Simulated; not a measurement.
Input and command of a calculation (plane waves; scalar-relativistic PAW potentials unless the input names others):

```yaml
crystal:
  lattice:
    - [-2.8558439688, 2.8558439688, 4.518441826]
    - [2.8558439688, -2.8558439688, 4.518441826]
    - [2.8558439688, 2.8558439688, -4.518441826]
  atoms:
    - { symbol: In, position: [0.0, 0.0, 0.0] }
    - { symbol: P, position: [0.25, 0.75, 0.5] }
    - { symbol: S, position: [0.3684864874, 0.4369190137, 0.5449284648] }
    - { symbol: S, position: [0.5630809863, 0.1080094511, 0.9315674738] }
    - { symbol: S, position: [0.8919905489, 0.8235580227, 0.4550715352] }
    - { symbol: S, position: [0.1764419773, 0.6315135126, 0.0684325262] }
basis:
  ecutwfc: 420
kpoints:
  mp_grid: { grid: [8, 8, 8] }
hamiltonian:
  xc: lda+u
scf:
  occupations: { method: gaussian, width: 0.02 }
  max_iter: 60
output:
  forces: true
  eigenvalues: true
  stress: true
```

```bash
dft run input.yaml --threads 1 --pin off --max-ram 2560MiB --backend cpu --events-out ev --progress --plain --runs-dir out
```

Question: Will this input run?

Answer: The program refuses it, because of an unknown functional (hamiltonian.xc: "pbe" → "lda+u"). With the sound run's settings it is accepted.

Abridged log:
```
Error: YAML parse error: error: line 18 column 7: hamiltonian.xc: unknown variant `lda+u`, expected one of `lda`, `lda-pw`, `pw92`, `pbe`, `pbesol`, `rpbe`, `revpbe`, `blyp`, `pbe0`, `revpbe0`, `b3lyp`, `b3lyp5`, `hse06`, `wpbeh`, `hiss`, `lc_wpbe`, `cam_b3lyp`, `hf`, `r2scan`, `r2scanh`, `r2scan0`, `r2scan50`
  --> <input>:18:7
   |
16 |   mp_grid: { grid: [8, 8, 8] }
17 | hamiltonian:
18 |   xc: lda+u
   |       ^ hamiltonian.xc: unknown variant `lda+u`, expected one of `lda`, `lda-pw`, `pw92`, `pbe`, `pbesol`, `rpbe`, `revpbe`, `blyp`, `pbe0`, `revpbe0`, `b3lyp`, `b3lyp5`, `hse06`, `wpbeh`, `hiss`, `lc_wpbe`, `cam_b3lyp`, `hf`, `r2scan`, `r2scanh`, `r2scan0`, `r2scan50`
19 | scf:
20 |   occupations: { method: gaussian, width: 0.02 }
   |
```